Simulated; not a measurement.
**NaHg$_{3}$: what symmetry allows forces and stress to be**

```xyz
4
Lattice="4.5218 -0.2784 0.2784 -0.2784 4.6782 -0.1266 0.2784 -0.1266 4.6782" Properties=species:S:1:pos:R:3 pbc="T T T"
Na    0.0000    0.0243    0.0243
Hg    0.0000    2.2585    2.2585
Hg    2.3993   -0.1848    2.4536
Hg    2.1225    2.1752    0.0937
```

Theory: DFT PBE, scalar-relativistic, plane waves, PAW.

Plane waves to 420 eV, a k mesh through Γ of 8×8×8 on the computed 4-atom cell and Gaussian smearing (0.10 eV); no spin polarisation.

This distorted cell has space group C2, with 2 operations.

Without a calculation: in which directions can each atom feel a force?

A force must be left unchanged by every operation that keeps its atom in place, so it lies in the space that those operations leave fixed. Atoms that the group maps onto each other feel forces of one size.
| atom | site symmetry | operations at the site | equivalent to atom | allowed force (Cartesian) |
| --- | --- | --- | --- | --- |
| Na1 | 2 | 2 | 1 | along (0.00, 0.71, 0.71) |
| Hg2 | 2 | 2 | 2 | along (0.00, 0.71, 0.71) |
| Hg3 | 1 | 1 | 3 | any direction |
| Hg4 | 1 | 1 | 3 | any direction |

That leaves 5 independent force components of 12, tied by 1 condition that the forces sum to zero, so 4 remain. A relaxation in this cell that keeps the symmetry moves the atoms in these directions alone.

And the stress tensor?

It must be invariant under the point group, which leaves 4 independent components: yy = zz. Further linear relations between components hold in this frame.

Do the computed values obey this?

Yes. Forces (eV/Å):
```
Na1  0.000 -0.099 -0.099
Hg2  0.000  0.098  0.098
Hg3 -0.067 -0.072  0.074
Hg4  0.067  0.074 -0.072
```

Stress (GPa, compression positive, xx yy zz yz xz xy): 3.05 2.02 2.02 0.61 -1.47 1.47. The program imposes the same operations on density, forces and stress, so this confirms the analysis and is no independent test of the calculation.

Spin–orbit coupling is left out, which can shift energies with elements as heavy as these.

Time and hardware: the PBE single point behind this (4 atoms in its input) took 20 s of wall time on one thread (processor not recorded). The program was a development build.
